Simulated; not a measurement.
Runs of the program on Sr3SnO. Symmetry: Pm-3m, No. 221, cubic system. Conventional cell: a = 5.120 Å, b = 5.120 Å, c = 5.120 Å, α = 90.00°, β = 90.00°, γ = 90.00°. Sn (site symmetry m-3m) is surrounded by 12 Sr at 3.62 Å. Around Sr (site symmetry 4/mmm) lie 2 O at 2.56 Å. O (site symmetry m-3m) has 6 Sr at 2.56 Å as nearest neighbours.

```csv
task,level,spin,cell,k mesh,smearing,points for each segment of the path,gap on the mesh (eV),pressure (GPa),relaxed volume (Å³/atom)
single point,PBE,off,as given,5 × 5 × 5,gaussian 0.011 eV,-,none,1.5,-
relaxation of cell and atoms,PBE,off,relaxed,5 × 5 × 5,fermi-dirac 0.05 eV,-,-,0.0,27.68
relaxation of cell and atoms,BLYP+D3(BJ),off,relaxed,5 × 5 × 5,fermi-dirac 0.05 eV,-,-,0.0,(a)
relaxation of cell and atoms,BLYP,off,relaxed,5 × 5 × 5,fermi-dirac 0.05 eV,-,-,0.0,28.69
band structure,PBEsol,"SOC, no magnetisation",as given,4 × 4 × 4,fermi-dirac 0.05 eV,14,-,(b),-
band structure,revPBE,off,as given,5 × 5 × 5,fermi-dirac 0.05 eV,14,none,2.8,-
band structure,BLYP,off,as given,5 × 5 × 5,fermi-dirac 0.05 eV,14,none,3.2,-
single point,PBE,off,as given,5 × 5 × 5,gaussian 0.012 eV,-,none,1.5,-
```

Alike in all rows: potentials or basis built-in PAW; cutoff (eV) 420.

**Question.** Estimate the missing entries.

**Answer.** (a) 26.29; (b) -0.9.

Caveats: the PAW data sets come from PBE, with cores solved anew for the run's functional, which leaves a small shift of forces and pressure (some runs); the plane-wave basis is chosen anew once the cell has moved, so the energies of steps on either side of that aren't comparable (some runs); spin-orbit coupling is left out, which moves the levels of the heavy elements (some runs).

A k mesh can miss the band edges, and rows without SOC leave out spin-orbit coupling on Sn, Sr.

A gap of «none» marks a metal or a gap under the smearing width.

Wall-clock times with 5 atoms in the input: PBE single point (2 runs), 2.8 to 4 s each; PBE cell relaxation, 11 s; BLYP band structure, 13 s; BLYP+D3(BJ) cell relaxation, 15 s; revPBE band structure, 19 s; BLYP cell relaxation, 20 s; PBEsol band structure with spin-orbit coupling, 2.8 min. They ran on 2 threads of Intel Xeon at 2.5 GHz (Skylake/Cascade Lake). Each time covers all that its run computed. The hosts were shared with other jobs. The program was a development build.
